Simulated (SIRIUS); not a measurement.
NbH2 in SIRIUS: convergence with density tol

Input of the first run (density tol 0.01); the others differ in this setting and in those tied to it:

File sirius.json:

```json
{
  "control": {
    "processing_unit": "cpu",
    "verbosity": 2,
    "num_bands_to_print": 14,
    "print_forces": true,
    "print_stress": true
  },
  "parameters": {
    "electronic_structure_method": "pseudopotential",
    "xc_functionals": ["XC_GGA_X_PBE", "XC_GGA_C_PBE"],
    "gk_cutoff": 9.1,
    "pw_cutoff": 18.2,
    "ngridk": [10, 10, 10],
    "shiftk": [0, 0, 0],
    "smearing": "gaussian",
    "smearing_width": 0.0018374661,
    "num_bands": 14,
    "num_mag_dims": 0,
    "num_dft_iter": 100,
    "energy_tol": 0.01,
    "density_tol": 0.01
  },
  "iterative_solver": {
    "type": "davidson",
    "min_tolerance": 1e-10
  },
  "mixer": {
    "type": "anderson",
    "beta": 0.7,
    "max_history": 8
  },
  "settings": {
    "tol_ne": 1e-10
  },
  "unit_cell": {
    "lattice_vectors": [
      [0.0, 4.311410153334, 4.311410153334],
      [4.311410153334, 0.0, 4.311410153334],
      [4.311410153334, 4.311410153334, 0.0]
    ],
    "atom_coordinate_units": "lattice",
    "atom_types": ["Nb", "H"],
    "atom_files": {
      "H": "H.json",
      "Nb": "Nb.json"
    },
    "atoms": {
      "Nb": [
        [0.0, 0.0, 0.0]
      ],
      "H": [
        [0.75, 0.75, 0.75],
        [0.25, 0.25, 0.25]
      ]
    }
  }
}
```

Potentials or basis: SG15 1.2 PBE (norm-conserving).

Run with:

```sh
$ upf_to_json H_ONCV_PBE-1.2.upf
$ upf_to_json Nb_ONCV_PBE-1.2.upf
$ OMP_NUM_THREADS=1 sirius.scf --input=sirius.json --output=out.json --task=0
```

Hardware: 1 thread of Arm Neoverse V1, with other jobs on the host.

```csv
density tol,"energy less the tightest run, at zero smearing (meV/atom)",SCF cycles,CPU time (s),peak memory (GiB)
0.01,0.00,17,44,0.21
0.001,0.00,17,44,0.2
0.0001,0.00,17,44,0.2
1e-05,0.00,17,44,0.2
1e-06,0.00,17,44,0.2
1e-07,0.00,17,44,0.2
```

Against the tightest run, the energy stays within 1 meV/atom from 0.01 on. The tightest run that finished is the yardstick and may itself not be fully converged.
